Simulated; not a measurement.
Set up this calculation, as the native input.

* Task: relaxation of cell and atoms
* Functional: r2SCAN
* Potentials or basis: built-in PAW
* Cutoff: 500 eV (not typed: the program's choice for these potentials)
* k mesh: 11 × 11 × 11
* Occupations: fermi-dirac, width 0.05 eV
* Spin: no spin polarisation
* Target pressure: 30 GPa
* Target pressure (GPa): 30

In:

```xyz
1
Lattice="-1.6255 1.6255 2.4737 1.6255 -1.6255 2.4737 1.6255 1.6255 -2.4737" Properties=species:S:1:pos:R:3 pbc="T T T"
In    0.0000    0.0000    0.0000
```

One way to write it, as run:

input.yaml

```yaml
crystal:
  lattice:
    - [-1.62547, 1.62547, 2.4737]
    - [1.62547, -1.62547, 2.4737]
    - [1.62547, 1.62547, -2.4737]
  atoms:
    - { symbol: In, position: [0.0, 0.0, 0.0] }
hamiltonian:
  xc: r2scan
  pseudopotentials: { kind: paw }
kpoints:
  mp_grid: { grid: [11, 11, 11] }
scf:
  occupations: { method: fermi_dirac, width: 0.05 }
output:
  forces: true
  stress: true
  eigenvalues: true
relax:
  f_tol: 0.01
  max_steps: 40
  cell: { stress_tol: 0.05, p_target: 30.0 }
```

Potentials or basis: built-in PAW.

The run is started by

```console
$ dft run input.yaml --threads 2 --pin off --max-ram 5632MiB --backend cpu --events-out ev --progress --plain --runs-dir out
```

Results of the run:

The relaxed volume is 19.13 Å³/atom. The relaxed cell is a = 3.055 Å, b = 3.055 Å, c = 3.055 Å, α = 123.09°, β = 123.09°, γ = 84.73°, the space group after relaxing (to 0.05 Å) is I4/mmm (No. 139) and the energy change on relaxing (the enthalpy is what falls) is +482.8 meV/atom. The ionic steps are 12. The pressure after relaxing is 30.0 GPa and the band gap on the k mesh is none (metal or under the smearing width).

Caveat: the volume moved by over 15 %; the plane-wave basis is chosen anew once the cell has moved, so the energies of steps on either side of that aren't comparable; the PAW data sets come from PBE, with cores solved anew for the run's functional, which leaves a small shift of forces and pressure.

Run time: 48 s on 2 threads of Arm Neoverse N1, on a shared host, peak memory 0.42 GiB.
